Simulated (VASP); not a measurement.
ErS in VASP: the effect of functional

ErS:

```
Er S
1.0
     0.00000    2.72100    2.72100
     2.72100    0.00000    2.72100
     2.72100    2.72100    0.00000
Er S
1 1
Direct
  0.00000 0.00000 0.00000
  0.50000 0.50000 0.50000
```

Alike in all runs:

```yaml
Program: VASP 6.6.1
Task: band structure
Potentials_or_basis: VASP PAW PBE potentials, release 64 (Er, S)
Cutoff: 520 eV
k_mesh: 6 × 6 × 6
Occupations: fermi-dirac, width 0.05 eV
Spin: collinear spin, ferromagnetic start
Starting_moments: "[3.0, 0.0] μB"
```

| functional | moment (μB) |
| --- | --- |
| LDA | 2.27 |
| PBEsol | 2.30 |
| RPBE | 2.30 |
| revPBE | 2.30 |
| BLYP | 2.30 |
| AM05 | 2.28 |
| PW91 | 2.30 |
| r2SCAN | ? |
| SCAN | 2.38 |

What does the run with functional r2SCAN give?

Moment 2.68 μB.

Caveats: the magnetic or orbital state may not be the lowest.

Runs at the PBE level aren't shown here.

Run times: 9 timed runs behind this (inputs of 2 atoms) took 6.5 to 37 min of wall time each (median 7.5 min), on one MPI rank of Intel Xeon Platinum 8259CL (Skylake/Cascade Lake). The hosts were shared with other jobs, which can slow a run.
